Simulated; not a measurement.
# LDA, PBE, PBEsol and r²SCAN on CuPd

```
CELL_PARAMETERS angstrom
2.98042 0.00000 0.00000
0.00000 2.98042 0.00000
0.00000 0.00000 2.98042
ATOMIC_POSITIONS crystal
Cu 0.00000 0.00000 0.00000
Pd 0.50000 0.50000 0.50000
```

Atoms are numbered in the order listed.

The cell is the one relaxed in the Materials Project (mp-1018029), not relaxed further here; entries there can be hypothetical.

Spin polarisation is left out, and whether a magnetic state lies lower isn't shown here.

One fixed cell is solved with several functionals by frozen-core PAW, scalar-relativistically. A positive pressure means that the functional wants a larger cell.

The PAW files were made with PBE; their cores are remade for each functional.

The runs use a Γ-centred 12×12×12 k mesh, Fermi–Dirac smearing of 0.08 eV, cutoff 420 eV, no spin polarisation; the PAW files were made with PBE, and the program remakes their frozen cores for this functional.

Cutoffs: PBEsol 420 eV, LDA 420 eV, r²SCAN 500 eV, PBE 420 eV.

Task: One of the runs gave P (GPa) = -9.30, lowest level at Γ above −25 eV, from the valence-band top or, without a gap, the Fermi level (eV) = -7.91. Which setting was it?
A. PBE
B. PBEsol
C. LDA
D. r²SCAN

Result: C. The full set:
| setting | P (GPa) | lowest level at Γ above −25 eV, from the valence-band top or, without a gap, the Fermi level (eV) |
| --- | --- | --- |
| PBEsol | -3.33 | -7.92 |
| LDA | -9.30 | -7.91 |
| r²SCAN | -0.15 | -7.96 |
| PBE | 5.74 | -7.86 |

Run times: 4 timed runs behind this (inputs of 2 atoms) took 4.7 to 13 s of wall time each, on one thread (processor not recorded). The program was a development build.
